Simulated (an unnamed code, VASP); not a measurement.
# Cross-check of Al36N36O (start site: O_i (void)) between VASP and the unnamed code

Aim: how closely do two programs agree when they are given the same cell, functional and k mesh? The cell is taken from a series of runs on this material, whose earlier steps may have relaxed, scaled, displaced or heated it; both programs get it as it stands.

Program: the unnamed code. Level of theory: plane waves, with VASP 6.6.1 beside it; r2SCAN. Results are calculated unless marked as measured.

### 1. The structure

The cell holds 73 atoms: 36 Al, 36 N and 1 O. Its edges and angles: a = 9.320 Å, b = 9.320 Å, c = 9.956 Å, α = 90.0°, β = 90.0°, γ = 120.0°. It derives from AlN (AlN (P6_3mc)). Nearest the centre at fractional (0.667, 0.667, 0.345): O73 at 0.23 Å, Al21 at 1.87 Å, Al17 at 1.88 Å, Al33 at 1.88 Å, N57 at 2.21 Å, N69 at 2.22 Å, N53 at 2.22 Å, Al34 at 2.32 Å.

As a file:

```cif
data_structure
_symmetry_space_group_name_H-M 'P 1'
_symmetry_Int_Tables_number 1
_cell_length_a 9.3196
_cell_length_b 9.3196
_cell_length_c 9.9565
_cell_angle_alpha 90.000
_cell_angle_beta 90.000
_cell_angle_gamma 120.000
_cell_volume 748.91
loop_
_atom_site_label
_atom_site_type_symbol
_atom_site_fract_x
_atom_site_fract_y
_atom_site_fract_z
_atom_site_occupancy
Al1 Al 0.22262 0.11051 0.25135 1
Al2 Al 0.11170 0.22126 0.49886 1
Al3 Al 0.22222 0.11088 0.75518 1
Al4 Al 0.11047 0.22260 0.00122 1
Al5 Al 0.22083 0.44349 0.24896 1
Al6 Al 0.11175 0.55658 0.49887 1
Al7 Al 0.22164 0.44388 0.74770 1
Al8 Al 0.11047 0.55403 0.00123 1
Al9 Al 0.22264 0.77821 0.25138 1
Al10 Al 0.11810 0.89214 0.50598 1
Al11 Al 0.22225 0.77748 0.75518 1
Al12 Al 0.10817 0.88716 0.00488 1
Al13 Al 0.55490 0.11053 0.25137 1
Al14 Al 0.44093 0.21507 0.50594 1
Al15 Al 0.55559 0.11086 0.75515 1
Al16 Al 0.44593 0.22494 0.00493 1
Al17 Al 0.56430 0.46184 0.25583 1
Al18 Al 0.44979 0.55797 0.49827 1
Al19 Al 0.55503 0.44305 0.74722 1
Al20 Al 0.44186 0.55410 0.99566 1
Al21 Al 0.56443 0.76879 0.25563 1
Al22 Al 0.44101 0.89211 0.50584 1
Al23 Al 0.55500 0.77810 0.74724 1
Al24 Al 0.44589 0.88724 0.00494 1
Al25 Al 0.88964 0.11227 0.24894 1
Al26 Al 0.77648 0.22121 0.49886 1
Al27 Al 0.88917 0.11136 0.74766 1
Al28 Al 0.77905 0.22262 0.00121 1
Al29 Al 0.88958 0.44346 0.24901 1
Al30 Al 0.77512 0.55790 0.49834 1
Al31 Al 0.88924 0.44382 0.74777 1
Al32 Al 0.77901 0.55402 0.99572 1
Al33 Al 0.87148 0.76888 0.25573 1
Al34 Al 0.77499 0.88297 0.49811 1
Al35 Al 0.89004 0.77801 0.74717 1
Al36 Al 0.77905 0.89124 0.99561 1
N37 N 0.22263 0.11042 0.44264 1
N38 N 0.11109 0.22206 0.19154 1
N39 N 0.22184 0.11127 0.94488 1
N40 N 0.11197 0.22109 0.68964 1
N41 N 0.22271 0.44469 0.44071 1
N42 N 0.11103 0.55468 0.19154 1
N43 N 0.21869 0.44268 0.93633 1
N44 N 0.11199 0.55653 0.68965 1
N45 N 0.22263 0.77875 0.44260 1
N46 N 0.10748 0.88646 0.19426 1
N47 N 0.22184 0.77724 0.94490 1
N48 N 0.11568 0.89069 0.69650 1
N49 N 0.55430 0.11051 0.44261 1
N50 N 0.44662 0.22564 0.19428 1
N51 N 0.55584 0.11129 0.94488 1
N52 N 0.44239 0.21743 0.69645 1
N53 N 0.54728 0.42823 0.45580 1
N54 N 0.42828 0.54696 0.17883 1
N55 N 0.55511 0.44387 0.93738 1
N56 N 0.44377 0.55474 0.69127 1
N57 N 0.54741 0.78557 0.45525 1
N58 N 0.44656 0.88661 0.19432 1
N59 N 0.55507 0.77805 0.93728 1
N60 N 0.44248 0.89062 0.69635 1
N61 N 0.88831 0.11020 0.44068 1
N62 N 0.77842 0.22201 0.19151 1
N63 N 0.89043 0.11440 0.93629 1
N64 N 0.77655 0.22104 0.68964 1
N65 N 0.88837 0.44460 0.44067 1
N66 N 0.78585 0.54708 0.17903 1
N67 N 0.89040 0.44270 0.93640 1
N68 N 0.77842 0.55456 0.69143 1
N69 N 0.90496 0.78569 0.45588 1
N70 N 0.78627 0.90492 0.17874 1
N71 N 0.88924 0.77794 0.93736 1
N72 N 0.77832 0.88922 0.69123 1
O73 O 0.66683 0.66668 0.32225 1
```

### 2. VASP: single point, r2SCAN

A single point takes one fixed geometry, so differences don't come from the geometry; what else differs is listed under the comparison.

Lines of VASP's logs that name or quote its potential files are left out.

INCAR reads:

```
SYSTEM = Al36N36O
PREC = Accurate
ENCUT = 580
EDIFF = 1E-06
NELM = 120
ISMEAR = -1
SIGMA = 0.01
LREAL = Auto
ALGO = Normal
METAGGA = R2SCAN
LASPH = .TRUE.
NBANDS = 200
LORBIT = 11
LWAVE = .FALSE.
LCHARG = .FALSE.
ISIF = 2
ISYM = 0
GGA_COMPAT = .FALSE.
LMIXTAU = .TRUE.
KPAR = 4
```

POSCAR reads:

```
Al36N36O
1.0
    9.3195655359      0.0000000860      0.0000000000
   -4.6597828424      8.0709804634      0.0000000000
    0.0000000000      0.0000000000      9.9564777190
Al N O
36 36 1
Direct
    0.2226203340      0.1105093825      0.2513547447
    0.1117009679      0.2212583100      0.4988628681
    0.2222183432      0.1108801043      0.7551841520
    0.1104671136      0.2226034798      0.0012232608
    0.2208264466      0.4434878997      0.2489559150
    0.1117478082      0.5565824309      0.4988658584
    0.2216414413      0.4438805709      0.7476976462
    0.1104688917      0.5540329280      0.0012290690
    0.2226377911      0.7782147301      0.2513773476
    0.1180982899      0.8921389464      0.5059810167
    0.2222549089      0.7774815319      0.7551765581
    0.1081739544      0.8871597375      0.0048832193
    0.5549002723      0.1105345391      0.2513711863
    0.4409314677      0.2150677971      0.5059379985
    0.5555940443      0.1108576364      0.7551504014
    0.4459318625      0.2249439410      0.0049344135
    0.5642970240      0.4618385241      0.2558280763
    0.4497948909      0.5579660595      0.4982694575
    0.5550343854      0.4430515866      0.7472163285
    0.4418581258      0.5540970880      0.9956590526
    0.5644305771      0.7687865749      0.2556319458
    0.4410088222      0.8921106766      0.5058437468
    0.5550041448      0.7781037632      0.7472376899
    0.4458880897      0.8872351412      0.0049355531
    0.8896442080      0.1122729752      0.2489352103
    0.7764753141      0.2212148151      0.4988648908
    0.8891654277      0.1113581159      0.7476593789
    0.7790530582      0.2226211525      0.0012120595
    0.8895829267      0.4434567370      0.2490064476
    0.7751196299      0.5578987853      0.4983422339
    0.8892407439      0.4438194237      0.7477656086
    0.7790101769      0.5540180213      0.9957153989
    0.8714847573      0.7688833878      0.2557301085
    0.7749948149      0.8829672842      0.4981126428
    0.8900378028      0.7780097882      0.7471663455
    0.7790450100      0.8912356422      0.9956128609
    0.2226325819      0.1104183889      0.4426395791
    0.1110871032      0.2220551485      0.1915396058
    0.2218420287      0.1112686939      0.9448828613
    0.1119668416      0.2210907613      0.6896355009
    0.2227148051      0.4446909175      0.4407060031
    0.1110250749      0.5546752942      0.1915409896
    0.2186921035      0.4426816830      0.9363288215
    0.1119904522      0.5565279532      0.6896479465
    0.2226250863      0.7787548163      0.4426046535
    0.1074816035      0.8864552993      0.1942560771
    0.2218422236      0.7772424587      0.9449045796
    0.1156835848      0.8906897800      0.6964996440
    0.5543015255      0.1105109628      0.4426144195
    0.4466193930      0.2256400447      0.1942812126
    0.5558418265      0.1112925906      0.9448790101
    0.4423876515      0.2174303866      0.6964503492
    0.5472750860      0.4282274210      0.4558016486
    0.4282804900      0.5469586699      0.1788346997
    0.5551068868      0.4438719044      0.9373758880
    0.4437716280      0.5547366695      0.6912744065
    0.5474090188      0.7855656486      0.4552454179
    0.4465572751      0.8866102163      0.1943231161
    0.5550657767      0.7780485752      0.9372808049
    0.4424779546      0.8906161930      0.6963535759
    0.8883083624      0.1101997388      0.4406839124
    0.7784204238      0.2220102230      0.1915145315
    0.8904258003      0.1144041274      0.9362855061
    0.7765481492      0.2210397627      0.6896449712
    0.8883693081      0.4445991828      0.4406695862
    0.7858500094      0.5470845364      0.1790293088
    0.8903981999      0.4427002045      0.9364034456
    0.7784246411      0.5545606869      0.6914297349
    0.9049643518      0.7856869236      0.4558766376
    0.7862651118      0.9049229319      0.1787374580
    0.8892442416      0.7779436809      0.9373583627
    0.7783197565      0.8892163486      0.6912288455
    0.6668306601      0.6666849389      0.3222495164
```

KPOINTS reads:

```
Points of the shifted mesh
8
Reciprocal
 0.2500000000  0.2500000000  0.2500000000 1
 0.2500000000  0.2500000000  0.7500000000 1
 0.2500000000  0.7500000000  0.2500000000 1
 0.2500000000  0.7500000000  0.7500000000 1
 0.7500000000  0.2500000000  0.2500000000 1
 0.7500000000  0.2500000000  0.7500000000 1
 0.7500000000  0.7500000000  0.2500000000 1
 0.7500000000  0.7500000000  0.7500000000 1
```

Potentials, in the order of the species: Al, N and O (PBE family, release 64).

Started as:

```bash
mpirun -np 8 vasp_std
```

Numbers of over 12 decimals in the logs are rounded to 6 here.

What it wrote:

```text
[banner, memory and clock lines left out]
running    8 mpi-ranks, on    1 nodes
[...]
|                                                                             |
|           W    W    AA    RRRRR   N    N  II  N    N   GGGG   !!!           |
|           W    W   A  A   R    R  NN   N  II  NN   N  G    G  !!!           |
|           W    W  A    A  R    R  N N  N  II  N N  N  G       !!!           |
|           W WW W  AAAAAA  RRRRR   N  N N  II  N  N N  G  GGG   !            |
|           WW  WW  A    A  R   R   N   NN  II  N   NN  G    G                |
|           W    W  A    A  R    R  N    N  II  N    N   GGGG   !!!           |
|                                                                             |
|     For optimal performance we recommend to set                             |
|       NCORE = 2 up to number-of-cores-per-socket                            |
|     NCORE specifies how many cores store one orbital (NPAR=cpu/NCORE).      |
|     This setting can greatly improve the performance of VASP for DFT.       |
[...]
|               ----> ADVICE to this user running VASP <----                  |
|                                                                             |
|     You enforced a specific xc type in the INCAR file but a different       |
|     [... a line on the potential file left out ...]
|     I HOPE YOU KNOW WHAT YOU ARE DOING!                                     |
|                                                                             |

 LDA part: xc-table for (None), standard interpolation
 POSCAR, INCAR and KPOINTS ok, starting setup
[...]
entering main loop
       N       E                     dE             d eps       ncg     rms          rms(c)
DAV:   1     0.120670789025E+04    0.12067E+04   -0.15220E+05  3200   0.151E+03
DAV:   2    -0.700690926472E+03   -0.19074E+04   -0.18327E+04  4000   0.303E+02
DAV:   3    -0.847401256975E+03   -0.14671E+03   -0.14500E+03  3840   0.907E+01
DAV:   4    -0.849717869315E+03   -0.23166E+01   -0.23080E+01  3848   0.120E+01
[...]
DAV:  24    -0.692870220345E+03   -0.15621E-04   -0.35573E-06  2824   0.648E-03    0.453E-03
DAV:  25    -0.692870226818E+03   -0.64730E-05   -0.17567E-06  2216   0.518E-03    0.262E-03
DAV:  26    -0.692870225873E+03    0.94500E-06   -0.32792E-07  1856   0.196E-03
   1 F= -.69287023E+03 E0= -.69286830E+03  d E =-.385163E-02
```

OUTCAR, selected parts (step 2):

```text
  FREE ENERGIE OF THE ION-ELECTRON SYSTEM (eV)
  ---------------------------------------------------
  free  energy   TOTEN  =      -692.8702258734 eV

  energy  without entropy=     -692.8663742387  energy(sigma->0) =     -692.86830006
```

The run ends at a pressure of 2.55 GPa, with forces up to 2.2 eV/Å.

### 3. The unnamed code: single point, r2SCAN

The unnamed code runs on its PAW soft_1 files.

The same cell, functional, mesh and smearing now go to the unnamed code.

input.yaml reads:

```yaml
crystal:
  checkpoint: "../qm2.relax.run"
  host: checkpoint
basis:
  ecutwfc: 500
  xc_grid: 2
hamiltonian:
  xc: r2scan
  pseudopotentials: { kind: paw, paw: { folder: soft_1 } }
kpoints:
  mp_grid: { grid: [2, 2, 2], shift: [0.5, 0.5, 0.5] }
scf:
  occupations: { method: fermi_dirac, width: 0.01 }
  max_iter: 60
output:
  forces: true
  eigenvalues: true
  charged_corrections: { defect_position: [0.666667, 0.666667, 0.345] }
checkpoint:
  read: "../qm2.relax.run"
  write: "../qm2.point_neutral.run"
  compress: false
  write_wavefunctions: false
  write_every: 100000
```

Started as:

```bash
dft run input.yaml --threads 4 --pin off --max-ram 7536MiB --backend cpu --events-out ev --progress --plain --runs-dir out
```

What it wrote:

```text
checkpoint.read: the saved state was converged at a total charge of -2 e, and this run's is 0 e: a saved density that it takes is scaled to its electron count
crystal.checkpoint: the structure is that of <dir>, a `relax` run, at its step 11: its result, under r2scan at a charge of -2 e; 73 atoms read, 0 with a starting moment; this deck's charge is 0 e; crystal.structure_sha256 for this input is
Engine: dft, aarch64-unknown-linux-gnu
Pseudopotentials: kind: paw
Pseudopotential: Al, paw, valence charge 3, recommended cutoff 500 eV (meta_gga), soft_1/Al.paw
Pseudopotential: N, paw, valence charge 5, recommended cutoff 500 eV (meta_gga), soft_1/N.paw
Pseudopotential: O, paw, valence charge 6, recommended cutoff 500 eV (meta_gga), soft_1/O.paw
Functional definition: r2SCAN
  parameter k0 = 0.174
  parameter k1 = 0.065
  parameter a1 = 4.9479
  exchange = r2scan_x(k0 = k0, k1 = k1, a1 = a1)
  correlation = r2scan_c
Crystal: 73 atoms, lattice volume = 748.907 Å³
Basis set: ecut = 500 eV, 18913 PW (Γ), exchange–correlation on 144×144×150 points (8 copies of the dense FFT grid, shifted against one another)
Bands: 220, of which v1, the nominal top of the filled ones, is band 147 counted from 1 (146 counted from 0)
Symmetry: 1 space group operations
Space group: P1 (ITA 1), of the structure as read, at distance tolerance 9.1e-5 Å
k-points: 4 of 8 (time reversal used)
Non-local potential: Al, projectors of the file, l = 0: 2, l = 1: 2, l = 2: 1
Non-local potential: N, projectors of the file, l = 0: 2, l = 1: 2, l = 2: 1
Non-local potential: O, projectors of the file, l = 0: 2, l = 1: 2, l = 2: 1
PAW form: soft (Blöchl's): semilocal exchange-correlation on the pseudo side does not see the compensation charge
PAW frozen core: Al, regenerated for the run's functional (the file was generated under x = pbe(κ = 0.804, μ = 0.219515), c = pbe(β = 0.066725))
PAW frozen core: N, regenerated for the run's functional (the file was generated under x = pbe(κ = 0.804, μ = 0.219515), c = pbe(β = 0.066725))
PAW frozen core: O, regenerated for the run's functional (the file was generated under x = pbe(κ = 0.804, μ = 0.219515), c = pbe(β = 0.066725))
PAW one-centre angular grid: Al, 302 points (default); XC on 160 Gauss nodes
PAW one-centre angular grid: N, 302 points (default); XC on 160 Gauss nodes
PAW one-centre angular grid: O, 302 points (default); XC on 160 Gauss nodes
Initial density: read from a saved state, or passed on in memory by an earlier SCF of this step, an earlier step, the calling program or the single point that the run made first
Initial wavefunctions: pseudopotential atomic-orbital guess
Functional: x = r2scan, c = r2scan; τ floored in thin density (d = 2e-4 eV/Å³)
iter 1 solved again at ethr=2.65e-3 eV; its pass at ethr=3.10e-3 eV (dr2=7.78e0 eV) is discarded
SCF iter   1: F=—  HF=-33987.458206 eV  |F-HF|=—  |Δ(HF+E_count)|=         —  Δρ=2.63e-2  dr2=7.78e0  dr2_τ=2.34e-1  ethr=2.65e-3  ⟨swp⟩=4.5  Hψ=4995  notcnv=0
preconditioner: auto → Resta (q_TF=auto, 2.335 Å⁻¹)  ε∞=3.7  [insulator: Δε(μ)=0.296 eV  Ē_g=14.261 eV  σ=0.010 eV  W_gap=1.00  n_scr=156 (ndim 8)  ℏωp=23.3 eV  f_vac=0.000  D(μ)=0.00/eV (n_scr^D=0)  ε∞_Penn≈3.7]
SCF iter   2: F=—  HF=-33986.700664 eV  |F-HF|=—  |Δ(HF+E_count)|=   7.58e-1  Δρ=2.35e-2  dr2=4.33e0  dr2_τ=5.84e-1  ethr=2.65e-3  ⟨swp⟩=4.0  Hψ=1918  notcnv=0
preconditioner: auto → Kerker (q_TF=auto, 2.335 Å⁻¹)  [metal: Δε(μ)=0.015 eV  Ē_g=14.259 eV  σ=0.010 eV  W_gap=0.36  n_scr=156 (ndim 8)  ℏωp=23.3 eV  f_vac=0.000  D(μ)=43.47/eV (n_scr^D=406)]
SCF iter   3: F=—  HF=-33986.250424 eV  |F-HF|=—  |Δ(HF+E_count)|=   4.50e-1  Δρ=7.32e-3  dr2=7.65e-1  dr2_τ=1.78e-2  ethr=1.47e-3  ⟨swp⟩=2.0  Hψ=1617  notcnv=0  defer=172
SCF iter   4: F=—  HF=-33986.141417 eV  |F-HF|=—  |Δ(HF+E_count)|=   1.09e-1  Δρ=2.52e-3  dr2=6.30e-2  dr2_τ=7.72e-3  ethr=2.60e-4  ⟨swp⟩=2.0  Hψ=816  notcnv=0  defer=57
automatic band count: iteration 4 solves 170 bands in place of 220: the levels show a gap, and the empty bands left out lie too high to hold charge; the band table lists the bands solved (type scf.n_extra_bands for more)
preconditioner: auto → Resta (q_TF=auto, 2.335 Å⁻¹)  ε∞=4.8  [insulator: Δε(μ)=0.041 eV  Ē_g=12.005 eV  σ=0.010 eV  W_gap=0.78  n_scr=156 (ndim 8)  ℏωp=23.3 eV  f_vac=0.000  D(μ)=12.64/eV (n_scr^D=70)  ε∞_Penn≈4.8]
SCF iter   5: F=—  HF=-33986.131529 eV  |F-HF|=—  |Δ(HF+E_count)|=   9.89e-3  Δρ=2.06e-3  dr2=3.77e-2  dr2_τ=2.24e-3  ethr=2.14e-5  ⟨swp⟩=3.0  Hψ=1128  notcnv=0  defer=58
SCF iter   6: F=—  HF=-33986.136730 eV  |F-HF|=—  |Δ(HF+E_count)|=   5.20e-3  Δρ=3.33e-3  dr2=1.07e-1  dr2_τ=7.20e-3  ethr=1.28e-5  ⟨swp⟩=2.0  Hψ=1127  notcnv=0  defer=58  recentre
SCF iter   7: F=—  HF=-33986.129556 eV  |F-HF|=—  |Δ(HF+E_count)|=   7.17e-3  Δρ=1.09e-3  dr2=1.11e-2  dr2_τ=2.07e-4  ethr=1.28e-5  ⟨swp⟩=2.2  Hψ=997  notcnv=0  defer=58
[...]
atom  28  N     -0.05544810     0.34253455     0.24433812
  atom  29  Al     0.22147050     0.10367650    -0.02892875
  atom  30  Al    -0.05348124    -0.09187729    -0.22201792
  atom  31  N      0.01953450    -0.04226520     0.10212281
  atom  32  N     -0.02849514     0.25819514    -0.22798042
  atom  33  Al     0.00895716    -2.04480058    -0.69116983
  atom  34  Al    -0.94196686    -0.50742459     0.89568717
  atom  35  N      0.02759330     1.45704481    -0.54478774
  atom  36  N      0.82492492     0.47974784     0.76803913
  atom  37  Al     0.02665930     0.03298607     0.17853777
  atom  38  Al     0.14864768     0.12574487    -0.88037875
  atom  39  N      0.05065620     0.04911408     0.28622393
  atom  40  N      0.05476593     0.08777855    -0.20695836
  atom  41  Al    -1.75680828     1.00834084    -0.70680887
  atom  42  Al    -0.70367165     0.40610084     0.02901510
  atom  43  N      1.28316965    -0.74277678    -0.46133006
  atom  44  N      0.25335070    -0.14723063     0.22692779
  atom  45  Al     0.09009878    -0.05498954     0.17431892
  atom  46  Al    -0.12070801     0.07166896    -0.21490713
  atom  47  N      0.11461581    -0.06516089     0.30532875
  atom  48  N      0.17143415    -0.09853544    -0.21618846
  atom  49  Al     0.03390582     0.65089869     0.41681209
  atom  50  Al     0.01805474     0.04756996     0.11661465
  atom  51  N      0.04772695    -0.33294451    -0.18285626
[...]
atom  66  Al    -0.03222502     1.08351941     0.91189865
  atom  67  N     -1.25197194    -0.74869734    -0.54764901
  atom  68  N     -0.00315055    -0.96166929     0.77077984
  atom  69  Al    -0.01666686    -0.04362413     0.18299286
  atom  70  Al    -0.03678580    -0.19346968    -0.88632043
  atom  71  N     -0.02004816    -0.06855797     0.28539489
  atom  72  N     -0.04799875    -0.08903289    -0.21177904
  atom  73  O      0.03363875    -0.02419337    -0.55556756
  max |Σ_I F_I| component: 3.81e-2 eV/Å
--- Band table (eV) ---
  k-point 0: bands = [... 143 lower, 6.7100, 6.7557, 6.7987, 6.8406, 7.0158, 12.9652, 13.0259, 13.0842, ... 19 higher]
  k-point 1: bands = [... 143 lower, 6.7105, 6.7559, 6.7982, 6.8409, 7.0157, 12.9652, 13.0263, 13.0839, ... 19 higher]
  k-point 2: bands = [... 143 lower, 6.7394, 6.8162, 6.8174, 6.8805, 6.9405, 12.5707, 12.9213, 13.0920, ... 19 higher]
  k-point 3: bands = [... 143 lower, 6.6855, 6.7853, 6.8306, 6.8945, 6.9611, 12.5694, 12.8726, 13.1724, ... 19 higher]
```

Run time: 93 s. Hardware: 4 threads of Arm Neoverse V1, shared host; peak memory 3.9 GiB.

The column dr2 measures how far the density is from self-consistency, as an energy; F and HF (Harris–Foulkes) agree once it is small.

### 4. Comparison

Known differences besides the potentials themselves: VASP keeps PBE cores, the unnamed code makes them for the functional; the cutoff is 500 eV in the unnamed code and 580 eV in VASP (PREC = Accurate, projectors in real space). Total energies have different zeros and are not compared.

The two programs side by side:

```
              quantity  unnamed  VASP  difference
gap on the k mesh (eV)   0.046  0.047      -0.001
```

Forces on 7 of the 73 atoms, those with the largest forces and the largest differences (eV/Å; atoms numbered as in POSCAR):

```
atom         unnamed x, y, z            VASP x, y, z
Al17   0.009, -2.045, -0.691   0.008, -2.074, -0.693
Al21   -1.757, 1.008, -0.707   -1.782, 1.024, -0.710
Al33    1.776, 1.009, -0.690    1.803, 1.024, -0.691
Al34    -0.032, 1.084, 0.912    -0.034, 1.092, 0.914
 N53    0.028, 1.457, -0.545    0.028, 1.484, -0.557
 N57   1.283, -0.743, -0.461   1.308, -0.757, -0.475
 N69  -1.252, -0.749, -0.548  -1.275, -0.763, -0.561
```

The forces differ by 7.2 meV/Å r.m.s., which is 1.6 % of the r.m.s. force of 0.439 eV/Å (both taken over all components). A gap on the mesh is an upper bound, since the band edges may lie between its points.

### 5. What came out

```
r.m.s. force difference (single point, r2SCAN) : 1.6 % of the r.m.s. force
```

**Reading.** The r.m.s. force difference is 1.6 % of the r.m.s. force (single point, r2SCAN), within the 3 % picked in this series as the mark of a large difference. Such differences can come from data sets, numerical settings and the points named under the comparisons, not from the functional's error against experiment.

[Lines on the potential files, build, host, timing and source positions are cut from VASP's logs without a mark.]

[Logs are printed without paths, hosts, clocks, repeated set-up lines and the standing remarks that a program may print on its own settings, such as how far it seeks lower states.]

[Hosts, paths, dates, database ids (printed as entryN), source tags and the programs' standing remarks are cut or masked in the printed files.]

[VASP runs that did not converge can be left out without a line of their own.]
